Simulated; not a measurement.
Input of a run:

The input input.yaml:

```yaml
crystal:
  lattice:
    - [-1.81, 1.81, 1.81]
    - [1.81, -1.81, 1.81]
    - [1.81, 1.81, -1.81]
  atoms:
    - { symbol: Zr, position: [0.0, 0.0, 0.0] }
hamiltonian:
  xc: pbe
  pseudopotentials: { kind: nc, accuracy: standard }
kpoints:
  mp_grid: { grid: [10, 10, 10] }
  band_path:
    path:
      - [[0.0, 0.0, 0.0], [0.5, -0.5, 0.5], [0.0, 0.0, 0.5], [0.0, 0.0, 0.0], [0.25, 0.25, 0.25], [0.5, -0.5, 0.5]]
      - [[0.25, 0.25, 0.25], [0.0, 0.0, 0.5]]
    npoints: 14
scf:
  occupations: { method: fermi_dirac, width: 0.05 }
  n_extra_bands: 6
output:
  forces: true
  stress: true
  eigenvalues: true
  fatbands: true
  write_density: true
  write_potential: true
  elf: true
  volumetric_format: npy
```

Potentials or basis: PseudoDojo standard (PBE files).

Command:

```console
$ dft run input.yaml --threads 2 --pin off --max-ram 5632MiB --backend cpu --events-out ev --progress --plain --runs-dir out
```

(1) Estimate the pressure.

(2) Estimate the band gap on the k mesh.

## Answers

(1) -3.3 GPa.

(2) none (metal or under the smearing width).

Run time: the PBE band structure behind this took 2.3 s (wall time) on 2 threads of Arm Neoverse V2, with a peak memory of 0.29 GiB. The host was shared with other jobs. The program was a development build.
